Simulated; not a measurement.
# AlGaAs$_{2}$: a sublattice moved along a line

Method: DFT r2SCAN, scalar-relativistic, plane waves, PAW. Cutoff 500 eV, Γ-centred 12×12×12 k-points, Gaussian smearing of 0.05 eV. No spin polarisation. Energies are free energies at this smearing, counted from the undisturbed cell; pressure is positive in compression.

Reference structure (as given, not relaxed at this level; it stands at 0.1 GPa, and it needn't be the usual structure):

```yaml
crystal:
  lattice:
    - [2.00566, 1.15797, 6.54588]
    - [-2.00566, 1.15797, 6.54588]
    - [0.00000, -2.31594, 6.54588]
  atoms:
    - { symbol: Al, position: [0.99976, 0.99976, 0.99976] }
    - { symbol: Ga, position: [0.50013, 0.50013, 0.50013] }
    - { symbol: As, position: [0.12484, 0.12484, 0.12484] }
    - { symbol: As, position: [0.62527, 0.62527, 0.62527] }
```

Every As atom is moved by x along the Cartesian unit vector (0.000, 0.000, 1.000); the cell and all other atoms stay fixed.

```csv
x (Å),ΔE (meV/cell)
-0.5000,4001.0
-0.3750,1955.3
-0.2500,760.5
0.0000,0.0
0.1250,125.6
0.3750,828.7
0.5000,1235.8
```

Q: Predict the gap on the mesh (eV) at each point.

A:
| x (Å) | gap on the mesh (eV) |
| --- | --- |
| -0.5000 | 0.27 |
| -0.3750 | 0.56 |
| -0.2500 | 0.92 |
| 0.0000 | 1.34 |
| 0.1250 | 0.84 |
| 0.3750 | 0.10 |
| 0.5000 | 0.00 |
Where the gap reads zero the k-mesh, chosen for the insulator, is on the coarse side.

Timing: 7 of the runs behind this (r2SCAN single point; inputs of 4 atoms) took 40 s to 6.5 min of wall time each (median 41 s), on one thread of AMD EPYC (Zen 3) or Intel Xeon 6975P-C (Granite Rapids). Launch command: `dft run input.yaml --threads 1 --pin off --max-ram 2560MiB --backend cpu --events-out ev --progress --plain --runs-dir out`. The hosts were shared, and the program was a development build.
